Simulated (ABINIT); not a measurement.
A calculation with ABINIT 10.8.3 (patched build) of GdS (native input, structure typed inline):

Contents of run.abi:

```
# Pseudopotentials
pp_dirpath "./"
pseudos "Gd.GGA_PBE-JTH.xml, S.GGA_PBE-JTH.xml"

# Structure
acell 3.953573167 3.953573167 3.953573167 Angstrom
rprim
     0.0000000000     0.7071067812     0.7071067812
     0.7071067812     0.0000000000     0.7071067812
     0.7071067812     0.7071067812     0.0000000000
ntypat 2
znucl 64 16
natom 2
typat 1 2
xcart
     0.0000000000     0.0000000000     0.0000000000
     2.7955983963     2.7955983963     2.7955983963 Angstrom

# Plane-wave basis
ecut 20.0
pawecutdg 40.0

# k points
kptopt 1
ngkpt 8 8 8
nshiftk 1
shiftk 0.0 0.0 0.0

# Exchange and correlation
ixc 11

# Bands and occupations
nband 21
occopt 3
tsmear 0.00183747

# Spin
nsppol 2
spinat
     0.0000000000     0.0000000000     7.0000000000
     0.0000000000     0.0000000000     0.0000000000

# SCF cycle
nstep 100
tolvrs 1.0e-9

# Output
iomode 3
prtwf 0
prtden 0
prteig 0
prtebands 0
enunit 2
```

Potentials or basis: JTH PAW PBE v2.0.

Command:

```bash
$ abinit run.abi > log 2>&1
```

The cell comes from a database or a generator and needn't be the stable form of this composition.

Question: Write the same calculation in another form: ASE script, structure typed inline.

Answer: As run:

Contents of run.py:

```python
import json, os
import numpy as np
from ase.units import GPa
from ase.calculators.abinit import Abinit, AbinitProfile
from ase import Atoms

atoms = Atoms(['Gd', 'S'],
              cell=[[0.0, 2.7955983963, 2.7955983963], [2.7955983963, 0.0, 2.7955983963], [2.7955983963, 2.7955983963, 0.0]],
              scaled_positions=[[0.0, 0.0, 0.0], [0.5, 0.5, 0.5]],
              pbc=True)
atoms.set_initial_magnetic_moments([7.0, 0.0])

profile = AbinitProfile(command='abinit', pp_paths=[os.path.abspath('pseudos')])
params = dict(
    pps='pawxml', xc='PBE',
    ecut=544.2277,
    pawecutdg=1088.4554,
    kptopt=1,
    ngkpt=[8, 8, 8],
    nshiftk=1,
    shiftk=[0.0, 0.0, 0.0],
    ixc=11,
    nband=21,
    occopt=3,
    tsmear=0.05,
    nstep=100,
    tolvrs=1e-09,
    prtwf=0,
    prtden=0,
)

atoms.calc = Abinit(profile=profile, directory='run', **params)
energy = atoms.get_potential_energy()
forces = atoms.get_forces()
stress = atoms.get_stress()
print(f'energy {energy:.6f} eV')
print('forces (eV/A)')
print(np.round(forces, 5))
print('stress (GPa, Voigt, tension positive)', np.round(stress / GPa, 4))
json.dump(dict(energy=energy, forces=forces.tolist(), stress=stress.tolist(), cell=atoms.cell.tolist(), frac=atoms.get_scaled_positions(wrap=False).tolist()), open('results.json', 'w'))
```

Potentials or basis: JTH PAW PBE v2.0.

Run with:

```console
$ python run.py
```

Both were run:

|  | native input, structure typed inline | ASE script, structure typed inline |
| --- | --- | --- |
| Pressure | 1.4 GPa | 1.4 GPa |
| Band gap on the k mesh | none (metal or under the smearing width) | none (metal or under the smearing width) |
| Net moment | 6.76 μB per cell | 6.76 μB per cell |
| Site moments | Gd +6.78; S -0.03 μB | Gd +6.78; S -0.03 μB |
| Valence electrons inside the program's atomic spheres | Gd 15.52; S 3.65 | Gd 15.52; S 3.65 |

Keys that steer only the numerical path or the files written may differ.

Caveat: spin-orbit coupling is left out, which moves the levels of the heavy elements; a cell with one magnetic atom can't hold antiferromagnetic order, which such compounds often take; without U or exact exchange the f levels are misplaced, which can shift volumes.

Time and hardware: of two timed runs behind this (PBE single point; inputs of 2 atoms), the shorter needed 2.4 min of wall time and the longer 3 min, on one thread of Arm Neoverse V1. The hosts were shared with other jobs, which can slow a run.
